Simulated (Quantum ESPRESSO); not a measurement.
CuO (Tenorite) under changes of volume

One of the cells (10.163 Å³/atom); the others are scaled copies at fixed shape and fractional positions:

```
Cu O
1.0
     2.34465   -1.71340    0.00000
     2.34465    1.71340    0.00000
    -0.86055    0.00000    5.05944
Cu O
2 2
Direct
  0.49680 0.00320 0.50000
  0.00320 0.49680 0.00000
  0.40560 0.57140 0.75370
  0.57140 0.40560 0.25370
```

```yaml
Program: Quantum ESPRESSO 7.5
Functional: PBE
Potentials_or_basis: SSSP 1.3 efficiency PBE
Cutoff: 748 eV
Density_cutoff: 5987 eV
k_mesh: 10 × 10 × 5
Occupations: fermi-dirac, width 0.05 eV
Spin: no spin polarisation
```

| volume (Å³/atom) | energy over the lowest point (meV/atom) | pressure (GPa) | largest force (eV/Å) |
| --- | --- | --- | --- |
| 9.553 | 52.55 | 18.8 | 0.980 |
| 9.756 | 31.27 | 13.8 | 0.907 |
| 9.959 | 15.96 | 9.4 | 0.839 |
| 10.163 | 6.02 | 5.4 | 0.775 |
| 10.366 | 0.86 | 1.9 | 0.731 |
| 10.569 | 0.00 | -1.3 | 0.719 |
| 10.772 | ? | ? | ? |

Task: What does the run at 10.772 Å³/atom give?

Result: Energy over the lowest point 2.99 meV/atom; pressure -4.2 GPa; largest force 0.714 eV/Å.

Worked out: A Birch-Murnaghan fit of order 3 (a polynomial in V^(-2/3)) to the other rows has its minimum at 10.51 Å³/atom with B0 = V·E''(V) = 161 GPa and B' = 4.8 at fixed shape and positions, which overstates the stiffness. It gives 2.94 meV/atom at 10.772 Å³/atom, against the run's 2.99, and -dE/dV = -3.7 GPa, against -4.2.

Energies are extrapolated to zero smearing.

Caveats: the run has no spin polarisation.

Time and hardware: 7 timed runs behind this (PBE single point; inputs of 4 atoms) needed 91 s to 2.1 min of wall time each (median 1.9 min), on 2 MPI ranks of AMD EPYC (Zen 3). Launch command: `OMP_NUM_THREADS=1 mpirun -n 2 pw.x -nk 2 -in pw.in > pw.out`. The hosts were shared, so the times are rough.
